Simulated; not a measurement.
Input of a run:

The input input.yaml:

```yaml
crystal:
  lattice:
    - [1.58, 0.9122134253, 6.15]
    - [-1.58, 0.9122134253, 6.15]
    - [0.0, -1.8244268506, 6.15]
  atoms:
    - { symbol: Mo, position: [0.0, 0.0, 0.0] }
    - { symbol: S, position: [0.417, 0.417, 0.417] }
    - { symbol: S, position: [0.25, 0.25, 0.25] }
hamiltonian:
  xc: r2scan
  pseudopotentials: { kind: paw }
kpoints:
  mp_grid: { grid: [10, 10, 10] }
scf:
  occupations: { method: fermi_dirac, width: 0.05 }
output:
  forces: true
  stress: true
  eigenvalues: true
relax:
  f_tol: 0.01
  max_steps: 40
  cell: { stress_tol: 0.05, p_target: 30.0 }
```

Potentials or basis: built-in PAW.

Command:

```console
$ dft run input.yaml --threads 2 --pin off --max-ram 5632MiB --backend cpu --events-out ev --progress --plain --runs-dir out
```

(1) Estimate the band gap on the k mesh.

(2) What does it give for the relaxed volume?

(3) What does it give for the space group after relaxing (to 0.05 Å)?

## Answers

(1) none (metal or under the smearing width).

(2) 14.09 Å³/atom.

(3) R3m (No. 160).

Caveat: the volume moved by over 15 %; the PAW data sets come from PBE, with cores solved anew for the run's functional, which leaves a small shift of forces and pressure.

Time and hardware: the r2SCAN cell relaxation behind this (3 atoms in its input) took 56 s (wall time) on 2 threads of Intel Xeon Platinum 8488C (Sapphire Rapids), with a peak memory of 0.63 GiB. The host was shared, and the program was a development build.
